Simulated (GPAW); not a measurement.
Set up this calculation in GPAW 26.7.0, as an ASE script.

```yaml
Task: optical spectrum
Functional: PBE
Potentials_or_basis: GPAW PAW data sets (gpaw-data 1.2.1)
Cutoff: 400 eV
Basis: pw
k_mesh: 8 × 8 × 8
Occupations: fermi-dirac, width 0.05 eV
Spin: no spin polarisation
Eta: 0.1 eV
Response_ecut: 50 eV
Scissors: 0 eV
Kernel: RPA
Maxiter: 150
Response_k_mesh: 10 × 10 × 10
Domega0: 0.05 eV
Omega2: 10 eV
Response_bands: 51
Directions: "[\"x\", \"z\"]"
Intraband: yes
```

The structure of NbAl3 lies in POSCAR:

```
NbAl3
1.0
   -1.8910745721      1.8910745721      4.2344371563
    1.8910745721     -1.8910745721      4.2344371563
    1.8910745721      1.8910745721     -4.2344371563
Nb Al
1 3
Direct
    0.0000000000      0.0000000000      0.0000000000
    0.2500000000      0.7500000000      0.5000000000
    0.7500000000      0.2500000000      0.5000000000
    0.5000000000      0.5000000000      0.0000000000
```

The cell comes from a database or a generator and needn't be the stable form of this composition.

One way to write it, as run:

run.py

```python
from ase.dft.bandgap import bandgap
from ase.io import read, write
from gpaw import GPAW, PW
from gpaw.response.df import DielectricFunction

atoms = read('POSCAR')

calc = GPAW(mode=PW(400),
            xc='PBE',
            kpts={'size': (8, 8, 8), 'gamma': True},
            occupations={'name': 'fermi-dirac', 'width': 0.05},
            nbands=24,
            convergence={'density': 1e-06},
            maxiter=150,
            txt='gpaw.txt')
atoms.calc = calc
energy = atoms.get_potential_energy()
calc.write('gs.gpw')
write('result.traj', atoms)
print(f'Energy: {energy:.6f} eV')
print('Fermi level:', round(calc.get_fermi_level(), 4), 'eV')
print(f'Gap: {bandgap(calc)[0]:.4f} eV, direct: {bandgap(calc, direct=True)[0]:.4f} eV')

dense = calc.fixed_density(kpts={'size': (10, 10, 10), 'gamma': True},
                           nbands=57, convergence={'bands': 51, 'eigenstates': 1e-7},
                           update_fermi_level=True, txt='dense.txt')
dense.write('dense.gpw', mode='all')

df = DielectricFunction('dense.gpw', frequencies={'type': 'nonlinear', 'domega0': 0.05, 'omega2': 10},
                        eta=0.1, ecut=50, nbands=51, rate='eta', txt='df.txt')
for direction in ['x', 'z']:
    df.get_dielectric_function(xc='RPA', direction=direction, filename=f'df_{direction}.csv')
```

Potentials or basis: GPAW PAW data sets (gpaw-data 1.2.1), pw.

The run is started by

```sh
$ OMP_NUM_THREADS=1 python run.py
```

Results of the run:

* Band gap on the k mesh: none (metal or under the smearing width)

Caveat: the intraband term hangs on this k mesh; the long-wavelength limit can be off by several per cent where d states take part; spectra need much finer meshes, so this one isn't converged; independent-particle spectra lack excitons.

Run time: 8.3 min on 1 thread of Intel(R) Xeon(R) Platinum 8259CL CPU @ 2.50GHz (Skylake/Cascade Lake) (shared host), peak memory 0.47 GiB.
